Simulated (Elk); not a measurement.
# Al: equation of state with PBEsol

Crystal: Al.

```
CELL_PARAMETERS angstrom
-1.59122 1.59122 1.59122
1.59122 -1.59122 1.59122
1.59122 1.59122 -1.59122
ATOMIC_POSITIONS crystal
Al 0.00000 0.00000 0.00000
```

This isn't the form of Al at room conditions, which is fcc.

```
Program                                   : Elk 11.2.3 (patched build)
Task                                      : equation of state
Functional                                : PBEsol
Potentials or basis                       : APW+lo converged
rgkmax                                    : 10
k mesh                                    : 12 × 12 × 12
Occupations                               : fermi-dirac, width 0.05 eV
Spin                                      : no spin polarisation
Local orbitals added to the species files : ["Al d"]
Muffin-tin radii                          : Al 2.2 bohr
gmaxvr                                    : 20
lmaxapw                                   : 10
lmaxo                                     : 8
nrmtscf                                   : 1.5
nxlo                                      : 2
lorbcnd                                   : yes
nempty                                    : 8
epspot                                    : 1e-06
epsengy                                   : 1e-05
maxscl                                    : 120
tforce                                    : yes
```

The equilibrium volume is 16.59 Å³/atom and the bulk modulus is 73 GPa. The pressure derivative of the bulk modulus is 3.9.

Energy against volume, from the lowest point:
| volume (Å³/atom) | energy (meV/atom) |
| --- | --- |
| 15.149 | 32.97 |
| 15.471 | 19.09 |
| 15.793 | 9.23 |
| 16.116 | 2.97 |
| 16.438 | 0.00 |
| 16.760 | 0.03 |
| 17.083 | 2.78 |

All runs of the series together: 98 s on 2 threads of Arm Neoverse V1, with other jobs on the host.
